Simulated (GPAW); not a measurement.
# GaN (F-43m) in GPAW: notebook

One crystal, GaN, is run at these levels: revTPSS+D4, PBE; tasks: equation of state, band structure.

All numbers are computed with GPAW 26.7.0; they aren't measurements. Logs are shortened: lines on timing, memory, paths and dates and some standing lists are left out, and cuts for length are marked. The log counts tension as positive stress, the text compression.

**Experimental background.**

A printed reference work, textbook reports, for a bulk crystal of GaN at 0 K: band gap 3.299 eV (direct).

How close the calculation comes is told below.

### Step 1. Starting point

Symmetry: F-43m, No. 216, cubic system. The conventional cell has a = 4.507 Å, b = 4.507 Å, c = 4.507 Å, α = 90.00°, β = 90.00°, γ = 90.00°. Around Ga (site symmetry -43m) lie 4 N at 1.95 Å. Around N (site symmetry -43m) lie 4 Ga at 1.95 Å.

The cell is a database's computed one.

### Step 2. Equation of state, revTPSS+D4

The input, run.py:

```python
from ase import Atoms
from ase.calculators.mixing import SumCalculator
from ase.eos import EquationOfState
from ase.io import Trajectory
from ase.units import GPa
from dftd4.ase import DFTD4
from gpaw import GPAW, PW

atoms = Atoms(['Ga', 'N'],
              cell=[[0.0, 2.2535006075, 2.2535006075],
                    [2.2535006075, 0.0, 2.2535006075],
                    [2.2535006075, 2.2535006075, 0.0]],
              scaled_positions=[[0.0, 0.0, 0.0],
                                [0.25, 0.25, 0.25]],
              pbc=True)

traj = Trajectory('eos.traj', 'w')
volumes, energies = [], []
for x in [0.94, 0.96, 0.98, 1.0, 1.02, 1.04, 1.06]:
    a = atoms.copy()
    a.set_cell(atoms.cell * x**(1 / 3), scale_atoms=True)
    calc = GPAW(mode=PW(800),
                xc='MGGA_X_REVTPSS+MGGA_C_REVTPSS',
                kpts={'size': (10, 10, 10), 'gamma': True},
                occupations={'name': 'fermi-dirac', 'width': 0.05},
                nbands=11,
                convergence={'density': 1e-05, 'energy': 1e-05},
                eigensolver='davidson',
                maxiter=150,
                txt=f'eos-{x:.2f}.txt')
    a.calc = SumCalculator([calc, DFTD4(method='revtpss')])
    energies.append(a.get_potential_energy())
    volumes.append(a.get_volume())
    p = -a.get_stress()[:3].mean() / GPa
    calc.write(f'eos-{x:.2f}.gpw')
    traj.write(a)
    print(f'{x:.2f} {volumes[-1]:10.4f} A^3 {energies[-1]:14.6f} eV {p:9.3f} GPa', flush=True)

v0, e0, B = EquationOfState(volumes, energies, eos='birchmurnaghan').fit()
print(f'V0 = {v0:.4f} A^3, E0 = {e0:.6f} eV, B0 = {B / GPa:.2f} GPa')
```

Potentials or basis: GPAW PAW data sets (gpaw-data 1.2.1), pw.

Command:

```
$ OMP_NUM_THREADS=1 python run.py
```

Log:

```text
__  _  _
 | _ |_)|_||  |
 |__||  | ||/\| - 26.7.0

Input parameters:
  mode=PW(ecut=800.0),
  convergence={'density': 1e-05, 'energy': 1e-05},
  eigensolver=Davidson(niter=2),
  kpts=MonkhorstPack(size=(10, 10, 10), gamma=True),
  maxiter=150,
  nbands=11,
  occupations=Occupations(name='fermi-dirac', width=0.05),
  xc=XC(name='MGGA_X_REVTPSS+MGGA_C_REVTPSS')

Diagonalizing LCAO Hamiltonian
Converting LCAO to pw mode

           N
       Ga

Atoms  # Å, Bohr magnetons
|   | symbol |        x |        y |        z |    initial magnetic moments |
|---|--------|----------|----------|----------|-----------------------------|
| 0 |     Ga | 0.000000 | 0.000000 | 0.000000 | ( 0.0000,  0.0000,  0.0000) |
| 1 |      N | 1.111522 | 1.111522 | 1.111522 | ( 0.0000,  0.0000,  0.0000) |

Unit cell  # Å
| periodic |        x |        y |        z |  lengths |    angles |
|----------|----------|----------|----------|----------|-----------|
|      yes | 0.000000 | 2.223044 | 2.223044 | 3.143859 | 60.000000 |
|      yes | 2.223044 | 0.000000 | 2.223044 | 3.143859 | 60.000000 |
|      yes | 2.223044 | 2.223044 | 0.000000 | 3.143859 | 60.000000 |

Number of symmetries: 24
Symmetry operations  # r_c * U_cc + t_c -> r_c
|    | kind |            matrix            |
|----|------|------------------------------|
|  0 |  E   |  1, 0, 0,  0, 1, 0,  0, 0, 1 |
|  1 |  σ   |  1, 0, 0,  0, 0, 1,  0, 1, 0 |
|  2 |  σ   |  1, 0,-1,  0, 1,-1,  0, 0,-1 |
|  3 |  C3  |  1, 0,-1,  0, 0,-1,  0, 1,-1 |
|  4 |  C3  |  1,-1, 0,  0,-1, 1,  0,-1, 0 |
|  5 |  σ   |  1,-1, 0,  0,-1, 0,  0,-1, 1 |
|  6 |  σ   |  0, 1, 0,  1, 0, 0,  0, 0, 1 |
|  7 |  C3  |  0, 1, 0,  0, 0, 1,  1, 0, 0 |
|  8 |  C2  |  0, 1,-1,  1, 0,-1,  0, 0,-1 |
|  9 |  S4  |  0, 1,-1,  0, 0,-1,  1, 0,-1 |
| 10 |  C3  |  0, 0, 1,  1, 0, 0,  0, 1, 0 |
| 11 |  σ   |  0, 0, 1,  0, 1, 0,  1, 0, 0 |
| 12 |  S4  |  0, 0,-1,  1, 0,-1,  0, 1,-1 |
| 13 |  C3  |  0, 0,-1,  0, 1,-1,  1, 0,-1 |
| 14 |  S4  |  0,-1, 1,  1,-1, 0,  0,-1, 0 |
| 15 |  C2  |  0,-1, 1,  0,-1, 0,  1,-1, 0 |
| 16 |  C3  |  0,-1, 0,  1,-1, 0,  0,-1, 1 |
| 17 |  S4  |  0,-1, 0,  0,-1, 1,  1,-1, 0 |
| 18 |  S4  | -1, 1, 0, -1, 0, 1, -1, 0, 0 |
| 19 |  C3  | -1, 1, 0, -1, 0, 0, -1, 0, 1 |
| 20 |  C3  | -1, 0, 1, -1, 1, 0, -1, 0, 0 |
| 21 |  S4  | -1, 0, 1, -1, 0, 0, -1, 1, 0 |
| 22 |  σ   | -1, 0, 0, -1, 1, 0, -1, 0, 1 |
| 23 |  C2  | -1, 0, 0, -1, 0, 1, -1, 1, 0 |

BZ-sampling:
  Number of BZ points: 1000
  Number of IBZ points: 47

  Monkhorst-Pack size: [10, 10, 10]
  Monkhorst-Pack shift: [0.05, 0.05, 0.05]

K-points  # in reciprocal-cell coordinates
|     |                                coordinates |     weight |
|-----|--------------------------------------------|------------|
|   0 | (  0.00000000,   0.00000000,   0.00000000) | 0.00100000 |
|   1 | (  0.10000000,   0.10000000,   0.00000000) | 0.00600000 |
|   2 | (  0.10000000,   0.10000000,   0.10000000) | 0.00800000 |
|   3 | (  0.20000000,   0.10000000,   0.10000000) | 0.01200000 |
|   4 | (  0.20000000,   0.20000000,   0.00000000) | 0.00600000 |
|   5 | (  0.20000000,   0.20000000,   0.10000000) | 0.02400000 |
|   6 | (  0.20000000,   0.20000000,   0.20000000) | 0.00800000 |
|   7 | (  0.30000000,   0.20000000,   0.10000000) | 0.02400000 |
|   8 | (  0.30000000,   0.20000000,   0.20000000) | 0.02400000 |
|   9 | (  0.30000000,   0.30000000,   0.00000000) | 0.00600000 |
| ... |                                            |            |
|  46 | (  0.50000000,   0.50000000,   0.50000000) | 0.00400000 |

Plane wave coefficients: 1158
Cutoff: 800.0 eV

Spin-components: 1 (collinear spins)
Bands:           11
Projectors:      10
Spin-degeneracy: 2
Datatype:        complex128

Parallelization:
  kpt:    1
  domain: 1
  band:   1

Density:
  Valence electrons: 8.0
  Components: 1
  Grid points: [21 21 21]
  Charge: 0.0  # |e|

Potential:
  Grid points: [21 21 21]

species:
  Ga:
    name:    Gallium
    Z:       31.0
    valence: 3
    core:    28
    charge:  0.0  # [|e|]
    compensation charges:
      type: gauss
      rc: 0.37  # [Å]
      lmax: 2
    cutoffs:
      filter: 2.06  # [Å]
      core: 4.17  # [Å]
    projectors
    | kind |    occ | energy [eV] | rcut [Å] |
    |------|--------|-------------|----------|
    |   4s |  2.000 |      -8.945 |    1.164 |
    |   4p |  1.000 |      -2.580 |    1.164 |
    |    s |        |      18.266 |    1.164 |
    |    p |        |      24.631 |    1.164 |
    |    d |        |       0.000 |    1.164 |

    Using partial waves for Ga as LCAO basis

  N:
    name:    Nitrogen
    Z:       7.0
    valence: 5
    core:    2
    charge:  0.0  # [|e|]
    compensation charges:
      type: gauss
      rc: 0.18  # [Å]
      lmax: 2
    cutoffs:
      filter: 1.11  # [Å]
      core: 0.96  # [Å]
    projectors
    | kind |    occ | energy [eV] | rcut [Å] |
    |------|--------|-------------|----------|
    |   2s |  2.000 |     -18.583 |    0.603 |
    |   2p |  3.000 |      -7.089 |    0.529 |
    |    s |        |       8.629 |    0.603 |
    |    p |        |      20.123 |    0.529 |
    |    d |        |       0.000 |    0.577 |

    Using partial waves for N as LCAO basis

Reference energy: -54366.393033  # eV

eigensolver:
  Davidson
  Converge bands: occupied
  niter=2

density mixing:
  MSR1-Mixer
  Pratt-step length: 0.05
  Maximum mixing coefficient: 0.75
  Old densities: 10
  SVD Regularization: 0.005
  Good broyden scale: 1.0
  Trust region scale: 1.0
  Backstep threshold: 4.0
  History deletion threshold: 6.0
  Fourier metric: weight=20.0, sigma=0.015

occupation numbers:
  Fermi-Dirac:
    width: 0.0500  # eV

poisson solver:
  ecut: 6400.0  # eV

xc functional:
  name: MGGA_X_REVTPSS+MGGA_C_REVTPSS with 2 nearest neighbor stencil

convergence criteria:
- Maximum integral of absolute [dens]ity change: 1e-05 electrons / valence electron
- Maximum [total energy] change in last 3 cyles: 1e-05 eV / valence electron
- Maximum integral of absolute [eigenst]ate change: 4e-08 eV^2 / valence electron
maximum number of iterations: 150

SCF iterations
|iter     | |      energy | eigst |  dens |
|---------|-|-------------|-------|-------|
|iter:   1| |   65.698002 | +1.87 |       |
|iter:   2| |   -3.324456 | +1.33 | -0.47 |
|iter:   3| |   -8.942213 | +0.03 | -0.61 |
|iter:   4| |   -8.041795 | -1.84 | -0.54 |
|iter:   5| |   -6.837510 | -0.87 | -0.61 |
|iter:   6| |   -7.423079 | -0.56 | -0.94 |
|iter:   7| |   -9.935067 | -0.66 | -0.89 |
|iter:   8| |  -10.957264 | -1.24 | -0.52 |
|iter:   9| |  -10.868430 | -2.28 | -0.42 |
|iter:  10| |   -6.676650 | -0.38 | -0.41 |
|iter:  11| |   -6.838488 | -0.78 | -0.76 |
|iter:  12| |   -6.789307 | -0.99 | -1.05 |
|iter:  13| |   -6.814261 | -2.76 | -2.14 |
|iter:  14| |   -6.814596 | -4.06 | -2.50 |
|iter:  15| |   -6.814598 | -5.17 | -3.33 |
|iter:  16| |   -6.814599c| -6.40 | -3.79 |
|iter:  17| |   -6.814599c| -7.62c| -4.57 |
|iter:  18| |   -6.814599c| -8.79c| -5.27c|

Converged in 18 steps
Energy contributions relative to reference atoms: (reference = -54366.393033)

Energy contributions:
  Kinetic:          37.278218
  Coulomb:         -32.353562
  Zero:              0.140323
  External:          0.000000
  Xc:              -11.879578
  Entropy:          -0.000000
  Spinorbit:         0.000000
  ----------------------------
  Free energy:      -6.814599
  Extrapolated:     -6.814599

dipole moment: (-12.435605, -12.435605, -12.435605)  # |e|*Ang

Fermi level: 7.805
Eigenvalues  # (at kpt = [0.000, 0.000, 0.000])
| band index |      eig [eV] | occ [0-2] |
|------------|---------------|-----------|
|          0 |        -9.859 |     2.000 |
|          1 |         6.807 |     2.000 |
|          2 |         6.807 |     2.000 |
|          3 |         6.807 |     2.000 |
|          4 |         8.690 |     0.000 |
|          5 |        17.704 |     0.000 |
|          6 |        17.704 |     0.000 |
|          7 |        17.704 |     0.000 |
|          8 |        24.917 |     0.000 |
|          9 |        25.475 |     0.000 |
|         10 |        25.496 |     0.000 |

Gap: 1.883 eV
Transition (v -> c):
  (s=0, k=0, n=3, [0.00, 0.00, 0.00]) -> (s=0, k=0, n=4, [0.00, 0.00, 0.00])
No difference between direct/indirect transitions

Stress tensor  # eV/Ang^3
|         x |         y |         z |
|-----------|-----------|-----------|
| -0.127869 |  0.000000 |  0.000000 |
|  0.000000 | -0.127869 | -0.000000 |
|  0.000000 | -0.000000 | -0.127869 |

# Writing to eos-0.96.gpw (mode='')
```

Run time: 9.5 min. Hardware: 1 thread of Arm Neoverse V1, shared host; peak memory 0.58 GiB.

Results:

- Equilibrium volume: 11.66 Å³/atom (rough: see the caveat)
- Bulk modulus: 210 GPa (rough)

Energy against volume, from the lowest point:
| volume (Å³/atom) | energy (meV/atom) |
| --- | --- |
| 10.757 | 53.79 |
| 10.986 | 29.07 |
| 11.215 | 12.46 |
| 11.444 | 3.03 |
| 11.673 | 0.00 |
| 11.902 | 3.48 |
| 12.131 | 11.49 |

Caveat: the data sets keep Ga 3d, Li 1s and Be 1s frozen, and some such compounds lay over 1.5 % in volume off other programs; the PAW data sets were made with another functional, which shifts forces and pressure a little.

(Part 1 of 2 ends here.)
